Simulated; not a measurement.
LiCNO (R3m) from a database of computed structures, relaxed with r2SCAN, was run in a PAW code under altered settings. All numbers are computed, without spin polarisation but where a row says otherwise.

```
CELL_PARAMETERS angstrom
1.61770 0.93398 4.74919
-1.61770 0.93398 4.74919
0.00000 -1.86796 4.74919
ATOMIC_POSITIONS crystal
Li 0.00658 0.00658 0.00658
C 0.49711 0.49711 0.49711
N 0.41407 0.41407 0.41407
O 0.58224 0.58224 0.58224
```

The base run's other keys:
```yaml
kpoints:
  mp_grid: { grid: [4, 4, 4] }
hamiltonian:
  xc: hse06
scf:
  occupations: { method: fixed }
  n_extra_bands: 5
```

It takes 17 iterations with 861 plane waves at 420 eV and 13 k points, and leaves a mean stress of -0.61 GPa. The gap over this mesh is 6.334 eV. It ran on 4 threads of Arm Neoverse N1, on a shared host.

Outcomes, with energy and stress as changes against the base:
```tsv
setting	outcome	ΔF (meV/atom)	Δ mean stress (GPa)	gap on the mesh (eV)	iterations	wall time
PBE hybrid, exx coeff 0.3, omega 0.1 1/Å	converged	–	-0.9	7.073	19	13 s
hamiltonian.xc: r2scan50 (cutoff then 500 eV)	converged	–	-5.4	9.321	21	22 s
hamiltonian.xc: wpbeh	converged	–	-0.2	6.286	17	12 s
PBE hybrid, exx coeff -0.2, omega 0.3 1/Å	refused	–	–	–	–	0.04 s
basis.ecutwfc: 900	converged	-4.0	0.0	6.336	14	45 s
```
A dash marks a value that wasn't obtained or can't be compared. Stress is positive in compression. The base took 12 s.

- PBE hybrid, exx coeff 0.3, omega 0.1 1/Å. That is 30 % exact exchange, screened with ω = 0.1 1/Å, against HSE06's 25 % screened at 0.208 1/Å. The mean stress moves by -0.9 GPa (single components by up to 2.4) and the gap on the mesh by +0.739 eV (to 7.073). Totals of different functionals aren't comparable. The program warns that on this mesh the truncation of the exchange isn't bounded, so part of the change can be an error of the mesh.
- hamiltonian.xc: r2scan50. The cutoff follows the functional, from 420 to 500 eV. The mean stress moves by -5.4 GPa (single components by up to 13.3) and the gap on the mesh by +2.987 eV (to 9.321). It's another functional on the same cell, so totals aren't comparable.
- hamiltonian.xc: wpbeh. The mean stress moves by -0.2 GPa and the gap on the mesh by -0.047 eV (to 6.286). It's another functional on the same cell, so totals aren't comparable.
- PBE hybrid, exx coeff -0.2, omega 0.3 1/Å. The program doesn't start. Error: invalid value for `hamiltonian.xc.exx.coeff`: must be finite and in (0, 1]; got -0.2
- basis.ecutwfc: 900. 2645 plane waves in place of 861. The free energy moves by -4.0 meV an atom, the mean stress by 0.0 GPa and the gap on the mesh by +0.002 eV (to 6.336). The base cutoff was converged to that degree.

The stress of a hybrid is loosely converged in these runs.

The meshes of the hybrids are coarse, so their gaps aren't converged to the digits shown.
